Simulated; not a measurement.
Structure: a 17-atom cell of SnH8N2Cl6 (Fm-3m) from a materials database, at its r2SCAN+rVV10 minimum. Space group Fm-3m (No. 225), cubic; a = 9.921 Å in the conventional setting, 14.36 Å³ an atom. Around Sn lie 6 Cl at 2.44 Å; around H lie 1 N at 1.03 Å; around N lie 4 H at 1.03 Å; around Cl lie 1 Sn at 2.44 Å.

```
Sn H N Cl
1.0
     0.00000    4.96064    4.96064
     4.96064    0.00000    4.96064
     4.96064    4.96064    0.00000
Sn H N Cl
1 8 2 6
Cartesian
  0.0000 0.0000 0.0000
  1.8883 3.0723 1.8883
  8.0330 8.0330 6.8489
  6.8489 6.8489 6.8489
  6.8489 8.0330 8.0330
  3.0723 3.0723 3.0723
  3.0723 1.8883 1.8883
  1.8883 1.8883 3.0723
  8.0330 6.8489 8.0330
  2.4803 2.4803 2.4803
  7.4410 7.4410 7.4410
  4.9606 2.4427 4.9606
  4.9606 4.9606 7.4786
  4.9606 4.9606 2.4427
  7.4786 4.9606 4.9606
  2.4427 4.9606 4.9606
  4.9606 7.4786 4.9606
```

4 runs of the program on this cell differ in the functional (and in the settings that go with it). Levels are in eV from each run's valence top; v1 is the last filled band, c1 the first empty one.

Run A, mean stress +0.7 GPa (compression positive):

| point | v2 | v1 | c1 | c2 |
| --- | --- | --- | --- | --- |
| Γ | 0.00 | 0.00 | 2.81 | 6.02 |
| X | -0.67 | -0.02 | 4.11 | 7.85 |
| U | -0.58 | -0.15 | 4.10 | 7.62 |
| L | -0.27 | -0.27 | 3.81 | 6.76 |

Run B, mean stress +2.8 GPa (compression positive):

| point | v2 | v1 | c1 | c2 |
| --- | --- | --- | --- | --- |
| Γ | 0.00 | 0.00 | 2.34 | 5.42 |
| X | -0.66 | -0.02 | 3.63 | 7.23 |
| U | -0.57 | -0.15 | 3.61 | 6.95 |
| L | -0.27 | -0.27 | 3.33 | 6.12 |

Run C, mean stress +0.9 GPa (compression positive):

| point | v2 | v1 | c1 | c2 |
| --- | --- | --- | --- | --- |
| Γ | 0.00 | 0.00 | 3.64 | 6.84 |
| X | -0.52 | -0.02 | 5.03 | 8.76 |
| U | -0.53 | -0.15 | 5.02 | 8.45 |
| L | -0.23 | -0.23 | 4.71 | 7.55 |

Run D, mean stress +0.8 GPa (compression positive):

| point | v2 | v1 | c1 | c2 |
| --- | --- | --- | --- | --- |
| Γ | 0.00 | 0.00 | 4.37 | 7.58 |
| X | -0.51 | -0.02 | 5.79 | 9.52 |
| U | -0.53 | -0.15 | 5.78 | 9.21 |
| L | -0.23 | -0.23 | 5.47 | 8.30 |

Task: Match the runs to PBE, r2SCAN, HSE06, PBE0.

Result: A is r2SCAN, B is PBE, C is HSE06, D is PBE0. In order of the gap: PBE 2.34, r2SCAN 2.81, HSE06 3.64, PBE0 4.37 eV.

Spin-unpolarised throughout; all numbers are computed.

No spin-orbit coupling is included; it can move band edges with weight on the heavy atoms by tenths of an eV.

The program warns that its thresholds are loose for a hybrid's stress.

Run times: 6 timed runs behind this (inputs of 17 atoms) took 2 to 66 s of wall time each (median 8 s), on one NVIDIA H100 GPU, with 4 threads of AMD EPYC 7R13 (Zen 3). Of these: PBE band structure, 2 s; r2SCAN single point, 2.4 s; r2SCAN+rVV10 relaxation, 11 s; HSE06 single point, 38 s; PBE0 single point, 66 s. Each time covers all that its run computed. The hosts were shared, and the program was a development build.
